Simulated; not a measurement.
# Collinear states of CrBr$_{2}$

Method: DFT PBE, scalar-relativistic, plane waves, PAW.

```yaml
crystal:
  lattice:
    - [3.74467, -1.83106, 0.00000]
    - [3.74467, 1.83106, 0.00000]
    - [-0.72685, 0.00000, 6.46595]
  atoms:
    - { symbol: Cr, position: [0.00000, 0.00000, 0.00000] }
    - { symbol: Br, position: [0.64577, 0.64577, 0.23323] }
    - { symbol: Br, position: [0.35423, 0.35423, 0.76677] }
```

| Property | Result |
| --- | --- |
| plane-wave cutoff | 420 eV |
| Γ-centred k-mesh | 8×8×4 |
| occupation rule | Gaussian smearing, 0.02 eV |
| list of starting moments (μB, in atom order) | 3 0 0 |
| check for lower electronic states after the SCF | on |

Each order was relaxed in cell and atoms. A propagation vector, in units of the reciprocal vectors, doubles the cell, which takes an equally dense mesh. Site moments are spin moments in atom-centred spheres that scale with the neighbour distance. The states are those that the runs reached from these starts; a lower one can exist.

```
                                                          start ends energy above lowest (meV/atom) site moments (μB) gap on mesh (eV) volume (Å³/atom)
                                                        no spin non-magnetic                             527      none over 0.05             metal             25.37
                                                  ferromagnetic ferromagnetic                            9.99            Cr +3.49              0.63             32.58
antiferromagnetic, doubled cell, propagation vector (0, 1/2, 0) antiferromagnetic                            0.00  Cr +3.45, Cr -3.45              0.79             32.09
```

Cost: 3 runs of about 14 core-minutes in all, on Arm Neoverse V1 (shared hosts).